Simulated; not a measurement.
**TiO, one cell by several methods**

```
Ti O
1.0
     0.00000    2.14650    2.14650
     2.14650    0.00000    2.14650
     2.14650    2.14650    0.00000
Ti O
1 1
Direct
  0.00000 0.00000 0.00000
  0.50000 0.50000 0.50000
```

Atom numbers follow the list: Ti1, O2.

The geometry is COD entry 1536851, unchecked; take it as a test cell.

All numbers are computed: DFT, PBEsol, PAW with the program's default frozen-core files, scalar-relativistic; DFT, PBEsol, all-electron LAPW, scalar-relativistic.

For PAW: a Γ-centred 16×16×16 k mesh, Fermi–Dirac smearing of 0.05 eV, cutoff 420 eV, no spin polarisation; the PAW files were made with PBE, and the program remakes their frozen cores for this functional. LAPW targets a basis error of 0.25 meV/atom. The runs share mesh, smearing and spin set-up. Plane-wave (PAW) pressures include the program's estimate of the Pulay term.

Stress and pressure are positive in compression.

Levels count from the Fermi level.

PAW results:

| quantity | PAW |
| --- | --- |
| pressure (GPa) | -10.79 |
| highest filled level at Γ (eV) | -1.028 |
| lowest empty level at Γ (eV) | 0.224 |
| highest filled level at U (eV) | -1.579 |
| lowest empty level at U (eV) | 1.311 |
| highest filled level at W (eV) | -0.289 |
| lowest empty level at W (eV) | 1.656 |

**Question.** What does LAPW (all electrons) give for the same quantities?

**Answer.** 
```tsv
quantity	LAPW
pressure (GPa)	-10.80
highest filled level at Γ (eV)	-1.031
lowest empty level at Γ (eV)	0.220
highest filled level at U (eV)	-1.580
lowest empty level at U (eV)	1.312
highest filled level at W (eV)	-0.289
lowest empty level at W (eV)	1.655
```

Run times: of two timed runs behind this (inputs of 2 atoms), the shorter took 8.5 s of wall time and the longer 60 s, on one thread (processor not recorded). The program was a development build.
